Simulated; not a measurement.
## Calculated electric field gradients for HgF₂

The cell is a computed structure from the Materials Project (it need not be an observed phase), taken as it stands.

Space group Pnma (No. 62); a = 5.9861, b = 3.6620, c = 7.1511 Å.

```
site  Wyckoff  site symmetry       x       y       z
  Hg       4c            .m.  0.7564  0.2500  0.8889
  F5       4c            .m.  0.3584  0.2500  0.9227
  F9       4c            .m.  0.9817  0.2500  0.1660
```

One atom of each set is listed.

All values are calculated (DFT, r2SCAN, plane waves and PAW, scalar-relativistic, 500 eV cutoff, Γ-centred 4×6×3 k-points, Fermi–Dirac smearing 0.02 eV), not measured.

Conventions: |V_zz| ≥ |V_yy| ≥ |V_xx|, η = (V_xx − V_yy)/V_zz, C_Q = eQV_zz/h.

²⁰¹Hg: I = 3/2, Q = 387.0 mb. Nuclear quadrupole moments: year-2017 set (Pyykkö).

**Question.** Which values are expected at the nuclei?

**Answer.** 

```json
{"site": "Hg", "atoms": "4", "first shell": "9 F at 2.31–2.82 Å", "V_zz (10²¹ V/m²)": "-6.42", "η": "0.54", "C_Q (MHz)": "-60.0"}
{"site": "F5", "atoms": "4", "first shell": "4 Hg at 2.31–2.39 Å", "V_zz (10²¹ V/m²)": "3.38", "η": "0.21", "C_Q (MHz)": "–"}
{"site": "F9", "atoms": "4", "first shell": "5 Hg at 2.40–2.82 Å", "V_zz (10²¹ V/m²)": "-2.04", "η": "0.35", "C_Q (MHz)": "–"}
```

F has no stable isotope with a ground-state quadrupole moment in the table, so no C_Q is given.

Spin–orbit coupling is left out, which by the program's warning shifts gradients at and beside Hg by some per cent, and by up to a factor of two.

The run behind this (12 atoms in its input) took 52 s on one thread of Arm Neoverse V1. The command was `dft run input.yaml --threads 1 --pin off --max-ram 2560MiB --backend cpu --events-out ev --progress --plain --runs-dir out`. The host was shared, and the program was a development build.
